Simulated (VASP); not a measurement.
Write the native input for VASP 6.6.1 that does the following.

```yaml
Task: band structure
Functional: HSE06
Potentials_or_basis: VASP PAW PBE potentials, release 64 (Ba_sv, O)
Cutoff: 520 eV
k_mesh: 6 × 6 × 6
Occupations: gaussian, width 0.02 eV
Spin: no spin polarisation
Grid_for_exact_exchange_PRECFOCK: Fast
Screening_parameter: 0.2 1/A
Further_INCAR_settings: ALGO = Normal; EDIFF = 1e-07
```

Crystal: BaO2.

```
Ba O
1.0
    -1.90080    1.90080    3.38930
     1.90080   -1.90080    3.38930
     1.90080    1.90080   -3.38930
Ba O
1 2
Cartesian
  0.0000 0.0000 0.0000
  0.0000 0.0000 4.1302
  0.0000 0.0000 2.6484
```

One way to write it, as run:

POSCAR

```
BaO2
1.0
   -1.9008000000      1.9008000000      3.3893000000
    1.9008000000     -1.9008000000      3.3893000000
    1.9008000000      1.9008000000     -3.3893000000
Ba O
1 2
Direct
    0.0000000000      0.0000000000      0.0000000000
    0.6093000000      0.6093000000      0.0000000000
    0.3907000000      0.3907000000      0.0000000000
```

INCAR.step1

```
PREC = Accurate
ENCUT = 520
EDIFF = 1E-5
ISMEAR = 0
SIGMA = 0.02
LREAL = False
LASPH = True
NELM = 100
ALGO = Normal
ISIF = 2
LWAVE = True
LCHARG = False
GGA = PE
```

INCAR.step2

```
PREC = Accurate
ENCUT = 520
EDIFF = 1E-7
ISMEAR = 0
SIGMA = 0.02
LREAL = False
LASPH = True
NELM = 100
ALGO = Normal
ISIF = 2
LWAVE = False
LCHARG = False
GGA = PE
LHFCALC = True
HFSCREEN = 0.2
PRECFOCK = Fast
ISTART = 1
```

KPOINTS

```
regular mesh
0
Gamma
  6 6 6
```

KPOINTS_OPT

```
path GXYSGZS1NPY1Z,XP
8
line-mode
reciprocal
 0.0000000000  0.0000000000  0.0000000000  G
 0.0000000000  0.0000000000  0.5000000000  X

 0.0000000000  0.0000000000  0.5000000000  X
-0.1572616499  0.1572616499  0.5000000000  Y

-0.1572616499  0.1572616499  0.5000000000  Y
-0.3286308249  0.3286308249  0.3286308249  S

-0.3286308249  0.3286308249  0.3286308249  S
 0.0000000000  0.0000000000  0.0000000000  G

 0.0000000000  0.0000000000  0.0000000000  G
 0.5000000000  0.5000000000 -0.5000000000  Z

 0.5000000000  0.5000000000 -0.5000000000  Z
 0.3286308249  0.6713691751 -0.3286308249  S1

 0.3286308249  0.6713691751 -0.3286308249  S1
 0.0000000000  0.5000000000  0.0000000000  N

 0.0000000000  0.5000000000  0.0000000000  N
 0.2500000000  0.2500000000  0.2500000000  P

 0.2500000000  0.2500000000  0.2500000000  P
 0.5000000000  0.5000000000 -0.1572616499  Y1

 0.5000000000  0.5000000000 -0.1572616499  Y1
 0.5000000000  0.5000000000 -0.5000000000  Z

 0.0000000000  0.0000000000  0.5000000000  X
 0.2500000000  0.2500000000  0.2500000000  P
```

Potentials or basis: VASP PAW PBE potentials, release 64 (Ba_sv, O).

Run with:

```sh
$ cat potpaw_PBE.64/Ba_sv/POTCAR potpaw_PBE.64/O/POTCAR > POTCAR
$ cp INCAR.step1 INCAR
$ mpirun -np 1 vasp_std > vasp.out
$ cp INCAR.step2 INCAR
$ mpirun -np 1 vasp_std > vasp.out
```

Results of the run:

| Quantity | Value |
| --- | --- |
| Pressure | 2.2 GPa |
| Largest force | 0.433 eV/Å |
| Band gap on the k mesh | 3.75 eV, direct |
| Band gap along the path | 3.75 eV, direct |

Caveat: the PAW data sets were made with another functional, which shifts forces and pressure a little; spin-orbit coupling is left out, which moves the levels of the heavy elements.

Run time: 120 min on 1 thread of Intel(R) Xeon(R) 6975P-C (Granite Rapids), with other jobs on the host, peak memory 0.35 GiB.
